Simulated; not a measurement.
NiS (Millerite):

```xyz
6
Lattice="4.8095 2.7768 1.0500 -4.8095 2.7768 1.0500 0.0000 -5.5535 1.0500" Properties=species:S:1:pos:R:3 pbc="T T T"
Ni    1.2670    0.7315    0.2772
Ni    0.0000   -1.4630    0.2772
Ni   -1.2670    0.7315    0.2772
S    -1.6218   -0.9363    1.9416
S     0.0000    1.8727    1.9416
S     1.6218   -0.9363    1.9416
```

| Quantity | Value |
| --- | --- |
| Program | unnamed code |
| Task | relaxation of cell and atoms |
| Functional | PBEsol |
| Potentials or basis | built-in PAW |
| Cutoff | 420 eV (not typed: the program's choice for these potentials) |
| k mesh | 9 × 9 × 9 |
| Occupations | fermi-dirac, width 0.05 eV |
| Spin | collinear spin, ferromagnetic start |
| Starting moments | [1.0, 1.0, 1.0, 0.0, 0.0, 0.0] μB |

At the start: volume 14.02 Å³/atom.

Question: How do energy, volume and symmetry change on relaxing?

Answer: It ends after 6 steps and the volume is 13.18 Å³/atom (-6.0 %); space group R3m (No. 160, to 0.05 Å); moment 0.00 μB per cell.

The path:
| step | energy change (eV) | largest force (eV/Å) | volume (Å³) |
| --- | --- | --- | --- |
| 1 | 0.0000 | 0.1763 | 84.13 |
| 2 | -0.1029 | 0.0954 | 81.38 |
| 3 | -0.1327 | 0.0282 | 78.78 |
| 4 | -0.1332 | 0.0095 | 78.94 |
| 5 | -0.1333 | 0.0005 | 79.08 |
| 6 | -0.1322 | 0.0005 | 79.08 |

Final structure:
```xyz
6
Lattice="4.7050 2.7164 1.0312 -4.7050 2.7164 1.0312 0.0000 -5.4329 1.0312" Properties=species:S:1:pos:R:3 pbc="T T T"
Ni    1.2450    0.7188    0.2826
Ni    0.0000   -1.4376    0.2826
Ni   -1.2450    0.7188    0.2826
S    -1.5860   -0.9157    1.8965
S     0.0000    1.8313    1.8965
S     1.5860   -0.9157    1.8965
```

Caveat: the plane-wave basis is chosen anew once the cell has moved, so the energies of steps on either side of that aren't comparable; the PAW data sets come from PBE, with cores solved anew for the run's functional, which leaves a small shift of forces and pressure; the starting moments weren't kept.

Run time: the PBEsol cell relaxation behind this (6 atoms in its input) needed 2.4 min on 2 threads of Intel Xeon 6975P-C (Granite Rapids), with a peak memory of 0.77 GiB. Launch command: `dft run input.yaml --threads 2 --pin off --max-ram 5632MiB --backend cpu --events-out ev --progress --plain --runs-dir out`. The host was shared, so the time is rough. The program was a development build.
